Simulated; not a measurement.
# Lu2CCl2 (R-3m): topological invariants, part 3 of 3

Aim: the topological invariants of the filled bands of Lu2CCl2 (R-3m), with spin–orbit coupling, and how they respond to volume.

DFT PBE with spin–orbit coupling, plane waves, PAW. Earlier steps stand in the parts before.

## (4) Volume × 0.96, atoms carried along

The input, input.yaml:

```yaml
crystal:
  lattice:
    - [1.7691725567, 1.0214322518, 9.0288988522]
    - [-1.7691725567, 1.0214322518, 9.0288988522]
    - [0.0, -2.0428645037, 9.0288988522]
  atoms:
    - { symbol: C, position: [0.5, 0.5, 0.5] }
    - { symbol: Cl, position: [0.72379356, 0.72379356, 0.72379356] }
    - { symbol: Cl, position: [0.27620644, 0.27620644, 0.27620644] }
    - { symbol: Lu, position: [0.11974589, 0.11974589, 0.11974589] }
    - { symbol: Lu, position: [0.88025411, 0.88025411, 0.88025411] }
basis:
  ecutwfc: 420
  ecutrho_ratio: 4
kpoints:
  mp_grid: { grid: [6, 6, 6] }
hamiltonian:
  xc: pbe
scf:
  occupations: { method: gaussian, width: 0.05 }
output:
  forces: true
  stress: true
  eigenvalues: true
  populations: true
  hubbard: { sites: [{ species: Lu, l: f }] }
  topological_invariants: true
magnetization:
  noncollinear: true
  spin_orbit: true
```

On the command line:

```
$ dft run input.yaml --threads 8 --pin off --max-ram 15360MiB --backend cpu --events-out ev --progress --plain --runs-dir out
```

Output:

```text
Warning: RAYON_NUM_THREADS=8 ignored (pool sized by the plan → 8); use --threads N
basis.fft_grid_basis auto: the FFT boxes are laid along the combinations [[1, 0, -1], [0, 1, -1], [0, 0, 1]] of the cell's own vectors, 3.538, 3.538 and 9.257 Å long. The dense box has 24×24×64 points. Along the cell's own vectors, as sized, it would have 64×64×64, 7.11 times as many. Of the 12 symmetry operations that the crystal satisfies within crystal.symmetry.tolerance (time reversal apart; of a slab, those that keep its plane) the dense box along the cell's own vectors carries 12, and the one as laid loses 8 of those. basis.fft_grid_basis: typed keeps the cell's own vectors: state it where this run's energies or levels are differenced outside the engine with another run's, or held beside a run that keeps those vectors.
Lu: projections on atomic orbitals take those of the free atom [Kr 4d10] 4f14 5s2 5p6 5d1 6s2, of charge +0.00 (hamiltonian.pseudopotentials.projection_atoms); the dataset's partial waves leave at most 6.8e-7 of an orbital's norm unspanned inside its sphere
band count auto-derived: 102 (N_el = 68.0; filled up to band 68; 82 without output.topological_invariants, output.pair_interaction, output.eigenstates.de_dk, output.active_space.bands or, under a hybrid functional, output.transmission)
Engine: dft, aarch64-unknown-linux-gnu
Pseudopotentials: kind: paw_fr
Pseudopotential: C, paw_fr, valence charge 4, recommended cutoff 420 eV (normal), C.paw#standard-fr
Pseudopotential: Cl, paw_fr, valence charge 7, recommended cutoff 420 eV (normal), Cl.paw#standard-fr
Pseudopotential: Lu, paw_fr, valence charge 25, recommended cutoff 420 eV (normal), Lu.paw#standard-fr
Functional definition: PBE
  parameter kappa = 0.804
  parameter beta = 0.06672455060314922
  exchange = pbe_x(kappa = kappa, mu = beta*pi^2/3)
  correlation = pbe_c(beta = beta)
non-collinear run that drives no moment, with spin-orbit: no starting moment large enough to seed its density (crystal.atoms[].spin), no starting occupations that ask for one, no magnetisation constraint and no magnetic field, so the semilocal B_xc is pinned to zero
Crystal: 5 atoms, lattice volume = 97.896 Å³
Basis set: ecut = 420 eV, 1915 PW (Γ), FFT grids on a1−a3, a2−a3, a3, exchange–correlation on 48×48×128 points (8 copies of the dense FFT grid, shifted against one another)
Bands: 102, of which v1, the nominal top of the filled ones, is band 68 counted from 1 (67 counted from 0)
Symmetry: 12 space group operations + 12 with time reversal
Magnetic group: BNS 166.98 (UNI 1328), of the structure as read, at distance tolerance 4.6e-5 Å
k-points: 32 of 216
Projection manifold: j_resolved (fully-relativistic pseudo-atomic orbitals)
Non-local potential: C, projectors of the file, l = 0: 2, l = 1: 4, l = 2: 2
Non-local potential: Cl, projectors of the file, l = 0: 2, l = 1: 4, l = 2: 4
Non-local potential: Lu, projectors of the file, l = 0: 3, l = 1: 4, l = 2: 4, l = 3: 6
PAW form: soft (Blöchl's): semilocal exchange-correlation on the pseudo side does not see the compensation charge
PAW one-centre angular grid: C, 110 points (default); XC on 64 Gauss nodes
PAW one-centre angular grid: Cl, 110 points (default); XC on 64 Gauss nodes
PAW one-centre angular grid: Lu, 590 points (default); XC on 64 Gauss nodes
Initial density: superposition of atomic densities (chi_scale 0.1, normalization cell, long waves of neutral atoms (reshape's long-wave potential 2.01 eV rms, cloud 2.89 Å wide))
Initial wavefunctions: pseudopotential atomic-orbital guess
Functional: x = pbe(κ = 0.804, μ = 0.2195149727645171), c = pbe(β = 0.06672455060314922)
SCF iter   1: F=—  HF=-31937.888914 eV  |F-HF|=—  |Δ(HF+E_count)|=         —  Δρ=1.87e-1  dr2=2.30e2  dr2_m=0.00e0 (ungated)  ethr=3.10e-3  |M|=0.00e0 ∫|m|=0.00e0 μB  |m|>n=0.0e0 m-floor=0.0e0 τ_xc=0.0e0  β_m=0.30  ⟨swp⟩=7.1  Hψ=9128  notcnv=0  defer=288
preconditioner: auto → Kerker (q_TF=auto, 2.568 Å⁻¹)  [metal: Δε(μ)=0.043 eV  Ē_g=16.002 eV  σ=0.050 eV  W_gap=0.45  n_scr=30 (ndim 8)  ℏωp=29.1 eV  f_vac=0.108  D(μ)=2.67/eV (n_scr^D=18)]
spin=Noncollinear: Kerker preconditioning applied to the charge; magnetization (m_x, m_y, m_z) channels mix plain (no charge-response kernel on spin).
SCF iter   2: F=—  HF=-31925.765392 eV  |F-HF|=—  |Δ(HF+E_count)|=    1.21e1  Δρ=9.02e-2  dr2=6.83e1  dr2_m=0.00e0 (ungated)  ethr=3.10e-3  |M|=0.00e0 ∫|m|=0.00e0 μB  |m|>n=0.0e0 m-floor=0.0e0 τ_xc=0.0e0  β_m=0.43  ⟨swp⟩=3.6  Hψ=3096  notcnv=0  defer=900
SCF iter   3: F=—  HF=-31920.256658 eV  |F-HF|=—  |Δ(HF+E_count)|=    5.51e0  Δρ=4.03e-2  dr2=1.71e1  dr2_m=0.00e0 (ungated)  ethr=3.10e-3  |M|=0.00e0 ∫|m|=0.00e0 μB  |m|>n=0.0e0 m-floor=0.0e0 τ_xc=0.0e0  β_m=0.42  ⟨swp⟩=3.7  Hψ=2865  notcnv=0  defer=920
SCF iter   4: F=—  HF=-31918.743340 eV  |F-HF|=—  |Δ(HF+E_count)|=    1.51e0  Δρ=2.97e-2  dr2=8.78e0  dr2_m=0.00e0 (ungated)  ethr=3.10e-3  |M|=0.00e0 ∫|m|=0.00e0 μB  |m|>n=0.0e0 m-floor=0.0e0 τ_xc=0.0e0  β_m=0.57  ⟨swp⟩=3.6  Hψ=2845  notcnv=0  defer=894
SCF iter   5: F=—  HF=-31917.094578 eV  |F-HF|=—  |Δ(HF+E_count)|=    1.65e0  Δρ=2.11e-2  dr2=1.79e0  dr2_m=0.00e0 (ungated)  ethr=3.10e-3  |M|=0.00e0 ∫|m|=0.00e0 μB  |m|>n=0.0e0 m-floor=0.0e0 τ_xc=0.0e0  β_m=0.67  ⟨swp⟩=4.1  Hψ=2879  notcnv=0  defer=910
SCF iter   6: F=—  HF=-31916.699194 eV  |F-HF|=—  |Δ(HF+E_count)|=   3.95e-1  Δρ=1.11e-2  dr2=6.33e-1  dr2_m=0.00e0 (ungated)  ethr=2.64e-3  |M|=0.00e0 ∫|m|=0.00e0 μB  |m|>n=0.0e0 m-floor=0.0e0 τ_xc=0.0e0  β_m=0.83  ⟨swp⟩=4.3  Hψ=3138  notcnv=0  defer=908
SCF iter   7: F=—  HF=-31916.646680 eV  |F-HF|=—  |Δ(HF+E_count)|=   5.25e-2  Δρ=6.01e-3  dr2=1.75e-1  dr2_m=0.00e0 (ungated)  ethr=9.31e-4  |M|=0.00e0 ∫|m|=0.00e0 μB  |m|>n=0.0e0 m-floor=0.0e0 τ_xc=0.0e0  β_m=0.92  ⟨swp⟩=4.1  Hψ=2203  notcnv=0  defer=908
SCF iter   8: F=—  HF=-31916.638465 eV  |F-HF|=—  |Δ(HF+E_count)|=   8.22e-3  Δρ=2.97e-3  dr2=5.28e-2  dr2_m=0.00e0 (ungated)  ethr=2.57e-4  |M|=0.00e0 ∫|m|=0.00e0 μB  |m|>n=0.0e0 m-floor=0.0e0 τ_xc=0.0e0  β_m=0.96  ⟨swp⟩=4.2  Hψ=3091  notcnv=0  defer=908
SCF iter   9: F=—  HF=-31916.633367 eV  |F-HF|=—  |Δ(HF+E_count)|=   5.10e-3  Δρ=1.43e-3  dr2=1.05e-2  dr2_m=0.00e0 (ungated)  ethr=7.76e-5  |M|=0.00e0 ∫|m|=0.00e0 μB  |m|>n=0.0e0 m-floor=0.0e0 τ_xc=0.0e0  β_m=0.98  ⟨swp⟩=3.2  Hψ=2132  notcnv=0  defer=908
SCF iter  10: F=—  HF=-31916.632065 eV  |F-HF|=—  |Δ(HF+E_count)|=   1.30e-3  Δρ=5.34e-4  dr2=6.25e-4  dr2_m=0.00e0 (ungated)  ethr=1.54e-5  |M|=0.00e0 ∫|m|=0.00e0 μB  |m|>n=0.0e0 m-floor=0.0e0 τ_xc=0.0e0  β_m=0.99  ⟨swp⟩=2.2  Hψ=2135  notcnv=0  defer=908
SCF iter  11: F=—  HF=-31916.632165 eV  |F-HF|=—  |Δ(HF+E_count)|=   1.00e-4  Δρ=2.85e-4  dr2=9.00e-5  dr2_m=0.00e0 (ungated)  ethr=9.20e-7  |M|=0.00e0 ∫|m|=0.00e0 μB  |m|>n=0.0e0 m-floor=0.0e0 τ_xc=0.0e0  β_m=0.99  ⟨swp⟩=2.2  Hψ=2945  notcnv=0  defer=906
SCF iter  12: F=—  HF=-31916.632309 eV  |F-HF|=—  |Δ(HF+E_count)|=   1.44e-4  Δρ=8.22e-5  dr2=5.70e-6  dr2_m=0.00e0 (ungated)  ethr=1.32e-7  |M|=0.00e0 ∫|m|=0.00e0 μB  |m|>n=0.0e0 m-floor=0.0e0 τ_xc=0.0e0  β_m=1.00  ⟨swp⟩=2.5  Hψ=2563  notcnv=0  defer=906
SCF iter  13: F=—  HF=-31916.632315 eV  |F-HF|=—  |Δ(HF+E_count)|=   6.63e-6  Δρ=5.66e-5  dr2=1.88e-6  dr2_m=0.00e0 (ungated)  ethr=8.38e-9  |M|=0.00e0 ∫|m|=0.00e0 μB  |m|>n=0.0e0 m-floor=0.0e0 τ_xc=0.0e0  β_m=1.00  ⟨swp⟩=3.1  Hψ=2717  notcnv=0  defer=906
SCF iter  14: F=—  HF=-31916.632316 eV  |F-HF|=—  |Δ(HF+E_count)|=   3.00e-7  Δρ=2.05e-5  dr2=3.72e-7  dr2_m=0.00e0 (ungated)  ethr=2.76e-9  |M|=0.00e0 ∫|m|=0.00e0 μB  |m|>n=0.0e0 m-floor=0.0e0 τ_xc=0.0e0  β_m=0.94  ⟨swp⟩=2.1  Hψ=2217  notcnv=0  defer=906
SCF iter  15: F=-31916.632316 eV  HF=-31916.632316 eV  |F-HF|=1.20e-9  |Δ(HF+E_count)|=   1.43e-9  Δρ=7.44e-6  dr2=4.75e-8  dr2_m=0.00e0 (ungated)  ethr=1.47e-10  |M|=0.00e0 ∫|m|=0.00e0 μB  |m|>n=0.0e0 m-floor=0.0e0 τ_xc=0.0e0  ⟨swp⟩=18.7  Hψ=15693  notcnv=0
Converged-ψ floor refinement (derivative, response, wavefunction or occupation consumer): ⟨swp⟩=7.9  Hψ=14456  notcnv=0
SCF 1 converged in 15 iterations: F = -31916.632316 eV  dr2 = 4.75e-8
NSCF: frozen V_eff on 28 k-points
SCF converged after 15 iterations
Magnetization: |M| = 0.0000 μB,  M = (+0.0000, +0.0000, +0.0000) μB
Absolute magnetization: 0.0000 μB (∫|m|)
  site 0: m = (+0.0000, +0.0000, +0.0000) μB, |m| = 0.0000 μB  (R = 0.99 Å)
  site 1: m = (+0.0000, +0.0000, +0.0000) μB, |m| = 0.0000 μB  (R = 1.10 Å)
  site 2: m = (+0.0000, +0.0000, +0.0000) μB, |m| = 0.0000 μB  (R = 1.10 Å)
  site 3: m = (+0.0000, +0.0000, +0.0000) μB, |m| = 0.0000 μB  (R = 0.99 Å)
  site 4: m = (+0.0000, +0.0000, +0.0000) μB, |m| = 0.0000 μB  (R = 0.99 Å)
Free energy (F): -31916.632316 eV
Harris-Foulkes:  -31916.632316 eV  (|F-HF|=1.20e-9)
Internal energy: -31916.632316 eV  (E = F + TS)
E sigma→0 (E₀):  -31916.632316 eV
Fermi energy:    10.761920 eV
--- Per-component energies (eV) ---
  E_band       = -47.722739
  E_kinetic    = 1259.508407
  E_local      = -19223.700162  (includes V_loc(G=0)·N_el)
  E_nonlocal   = 1231.760312
  E_hartree    = 8404.063898
  E_xc         = -704.149550
  E_vxc        = -827.692335  (∫ρ·V_xc dr)
  E_paw        = -16199.755112  (= ΣΔE_a)
  E_vpaw       = 704.253783  (= ΣTr[D̂ρ^β])
  E_aug_tail   = 0.000231  (compensation charges beyond the density's cutoff)
  E_ewald      = -6684.360339
  E_smearing   = -0.000000  (= −TS)
  E_closure    = 0.000000  (closes the sum)
  Σ components = -31916.632316   (vs F -31916.632316, Δ=0.00e0)
--- Forces (eV/Å), atoms counted from 1 ---
  atom   1  C     -0.00000000     0.00000000    -0.00000000
  atom   2  Cl     0.00000000     0.00000000    -0.40251644
  atom   3  Cl    -0.00000000    -0.00000000     0.40251644
  atom   4  Lu    -0.00000000     0.00000000    -0.11006253
  atom   5  Lu     0.00000000    -0.00000000     0.11006253
  max |Σ_I F_I| component: 1.39e-16 eV/Å
--- Stress (GPa, compression-positive) ---
        5.618164       0.000000       0.000000
        0.000000       5.618164      -0.000000
        0.000000      -0.000000       6.133517
  P = ⅓ Tr σ = 5.7899 GPa (57.899 kbar)
--- Band table (eV; the first three rows and the last of 32) ---
  k-point 0: bands = ["-44.1883", "-44.1883", "-44.1549", "-44.1549", "-19.9361", "-19.9361", "-19.8178", "-19.8178", "-13.3617", "-13.3617", "-12.9923", "-12.9923", "-12.9772", "-12.9772", "-12.8974", "-12.8974", "-5.5572", "-5.5572", "-5.3265", "-5.3265", "1.3893", "1.3893", "5.5883", "5.5883", "5.6202", "5.6202", "6.1219", "6.1219", "6.1375", "6.1375", "6.1402", "6.1402", "6.2021", "6.2021", "6.2049", "6.2049", "6.3571", "6.3571", "7.1523", "7.1523", "7.1920", "7.1920", "7.3059", "7.3059", "7.3386", "7.3386", "7.6108", "7.6108", "7.6919", "7.6919", "7.7176", "7.7176", "7.7185", "7.7185", "7.7375", "7.7375", "7.8295", "7.8295", "7.9075", "7.9075", "7.9934", "7.9934", "9.5459", "9.5459", "10.3375", "10.3375", "10.3562", "10.3562", "13.5552", "13.5552", "13.6124", "13.6124", "13.9503", "13.9503", "14.5701", "14.5701", "14.8414", "14.8414", "15.8230", "15.8230", "15.8368", "15.8368", "15.8746", "15.8746", "15.8989", "15.8989", "16.8213", "16.8213", "17.9531", "17.9531", "19.0797", "19.0797", "19.1466", "19.1466", "19.7775", "19.7775", "21.1037", "21.1037", "21.4154", "21.4154", "22.1542", "22.1542"]
  k-point 1: bands = ["-44.1823", "-44.1823", "-44.1529", "-44.1529", "-19.9462", "-19.9462", "-19.8436", "-19.8436", "-13.3528", "-13.3528", "-13.1020", "-13.1020", "-12.9990", "-12.9990", "-12.9424", "-12.9424", "-5.4305", "-5.4305", "-5.2334", "-5.2334", "1.6201", "1.6201", "5.4930", "5.4930", "5.9056", "5.9056", "6.0940", "6.0940", "6.1134", "6.1134", "6.1583", "6.1583", "6.1999", "6.1999", "6.2116", "6.2116", "6.2661", "6.2661", "6.7485", "6.7485", "6.9083", "6.9083", "7.1373", "7.1373", "7.2658", "7.2658", "7.6097", "7.6097", "7.6954", "7.6954", "7.7001", "7.7001", "7.7195", "7.7195", "7.7754", "7.7754", "7.8216", "7.8216", "7.8521", "7.8521", "7.9405", "7.9405", "9.4642", "9.4642", "9.6132", "9.6132", "10.2152", "10.2152", "12.7202", "12.7202", "14.0722", "14.0722", "14.2427", "14.2427", "15.3079", "15.3079", "15.5421", "15.5421", "15.9806", "15.9806", "16.0886", "16.0886", "16.4515", "16.4515", "16.5166", "16.5166", "17.5328", "17.5328", "18.4263", "18.4263", "18.9263", "18.9263", "19.0497", "19.0497", "19.8059", "19.8059", "20.6894", "20.6894", "21.7678", "21.7678", "22.1845", "22.1845"]
  k-point 2: bands = ["-44.1693", "-44.1693", "-44.1500", "-44.1500", "-19.9633", "-19.9633", "-19.8993", "-19.8993", "-13.3584", "-13.3584", "-13.2668", "-13.2668", "-13.1212", "-13.1212", "-12.9650", "-12.9650", "-5.1779", "-5.1779", "-5.0561", "-5.0561", "2.0862", "2.0862", "5.4604", "5.4604", "5.5425", "5.5425", "5.9125", "5.9125", "6.1111", "6.1111", "6.1446", "6.1446", "6.1973", "6.1973", "6.2063", "6.2063", "6.2349", "6.2349", "6.2961", "6.2961", "6.5751", "6.5751", "6.9582", "6.9582", "7.1093", "7.1093", "7.6208", "7.6208", "7.7003", "7.7003", "7.7078", "7.7078", "7.7384", "7.7384", "7.7516", "7.7516", "7.7698", "7.7698", "7.7898", "7.7898", "7.8799", "7.8799", "8.9270", "8.9270", "9.5235", "9.5235", "10.1902", "10.1902", "11.6231", "11.6231", "14.8081", "14.8081", "15.1571", "15.1571", "15.6200", "15.6200", "16.0464", "16.0464", "16.8028", "16.8028", "17.2843", "17.2843", "17.4209", "17.4209", "17.7653", "17.7653", "17.8140", "17.8140", "18.6204", "18.6204", "19.0469", "19.0469", "19.1643", "19.1643", "20.5281", "20.5281", "21.1074", "21.1074", "21.7583", "21.7583", "22.1798", "22.1798"]
  k-point 31: bands = ["-44.1883", "-44.1883", "-44.1549", "-44.1549", "-19.9360", "-19.9360", "-19.8179", "-19.8179", "-13.3612", "-13.3612", "-12.9929", "-12.9929", "-12.9772", "-12.9772", "-12.8974", "-12.8974", "-5.4980", "-5.4980", "-5.3895", "-5.3895", "1.4280", "1.4280", "4.9719", "4.9719", "6.0309", "6.0309", "6.1202", "6.1202", "6.1367", "6.1367", "6.1428", "6.1428", "6.2020", "6.2020", "6.2049", "6.2049", "6.7322", "6.7322", "7.1066", "7.1066", "7.2575", "7.2575", "7.2785", "7.2785", "7.3776", "7.3776", "7.5849", "7.5849", "7.6884", "7.6884", "7.7163", "7.7163", "7.7181", "7.7181", "7.7328", "7.7328", "7.9029", "7.9029", "7.9316", "7.9316", "8.0326", "8.0326", "9.0557", "9.0557", "10.3138", "10.3138", "10.3351", "10.3351", "13.5437", "13.5437", "13.6082", "13.6082", "13.9737", "13.9737", "14.6025", "14.6025", "15.7609", "15.7609", "15.9085", "15.9085", "15.9299", "15.9299", "15.9372", "15.9372", "15.9500", "15.9500", "16.6481", "16.6481", "16.7189", "16.7189", "18.8084", "18.8084", "18.8738", "18.8738", "20.4531", "20.4531", "20.8286", "20.8286", "21.0551", "21.0551", "23.0159", "23.0159"]
--- Löwdin populations: 5 sites ---
  site symbol       q [e]
     0      C      4.7882
     1     Cl      7.1480
     2     Cl      7.1480
     3     Lu     24.3914
     4     Lu     24.3914
  spilling = 0.001956 (of n_electrons = 68.000000)
--- Occupation matrices: 2 shells (Löwdin-built; ε = 2.00e-2, provisional) ---
  Lu3 f_4F: site group C3v (3m)
  Lu3 f_4F spinor Tr n = 13.9817  λ = 0.998 0.998 0.998 0.998 0.998 0.998 0.999 0.999 0.999 0.999 0.999 0.999 0.999 0.999  [14× z3 0.14 E1/2(0.71)]
  Lu4 f_4F: site group C3v (3m)
  Lu4 f_4F spinor Tr n = 13.9817  λ = 0.998 0.998 0.998 0.998 0.998 0.998 0.999 0.999 0.999 0.999 0.999 0.999 0.999 0.999  [14× z3 0.14 E1/2(0.71)]
  Tr n, λ and their labels are of the run-group-symmetrised matrices; stabiliser: 24 of 24 elements of G0×{1,Θ} (closed), max defect 9.1e-15 at τ = 4.2e-3
--- Topological invariants of the lowest 68 bands, as many as the electrons (of this functional, at the state reached) ---
  Z2 = 0;(000), z4 = 0
  bands 68 and 69 are separated throughout the zone, as estimated from the states at the SCF's k-points
  smallest direct gap kept (no minimum is searched for): 0.9200 eV, known to 9.8e-4 eV, at k = (-0.0000, -0.0000, -0.5000) in reciprocal vectors
  plane       ν
  k1 = 0      0
  k1 = 1/2    0
  k2 = 0      0
  k2 = 1/2    0
  k3 = 0      0
  k3 = 1/2    0
```

It took 2.5 min on 8 threads of Arm Neoverse V2, shared host; peak memory 1.7 GiB.

This gives: volume 19.579 Å³/atom, pressure 5.79 GPa, mesh gap 0.81 eV.

Invariants of the lowest 68 bands, plane by plane:

| axis | plane | result | index |
| --- | --- | --- | --- |
| b1 | centre | z2 | 0 |
| b1 | face | z2 | 0 |
| b2 | centre | z2 | 0 |
| b2 | face | z2 | 0 |
| b3 | centre | z2 | 0 |
| b3 | face | z2 | 0 |

Odd-parity bands at the invariant momenta: (0.00, 0.00, 0.00) 36; (0.00, 0.00, 0.50) 32; (0.00, 0.50, 0.00) 32; (0.00, 0.50, 0.50) 36; (0.50, 0.00, 0.00) 32; (0.50, 0.00, 0.50) 36; (0.50, 0.50, 0.00) 36; (0.50, 0.50, 0.50) 32.

## (5) What came out

What follows sums up all 3 parts.

```
                 quantity    value
   invariants, volume × 1  (0;000)
invariants, volume × 0.96  (0;000)
invariants, volume × 1.05  (0;000)
```

**Reading.** The Z2 indices are (0;000): topologically trivial. The same holds at the other volumes. The band order is that of a semilocal functional. No dispersion term is included, so distances between weakly bound layers or units are the least certain numbers.
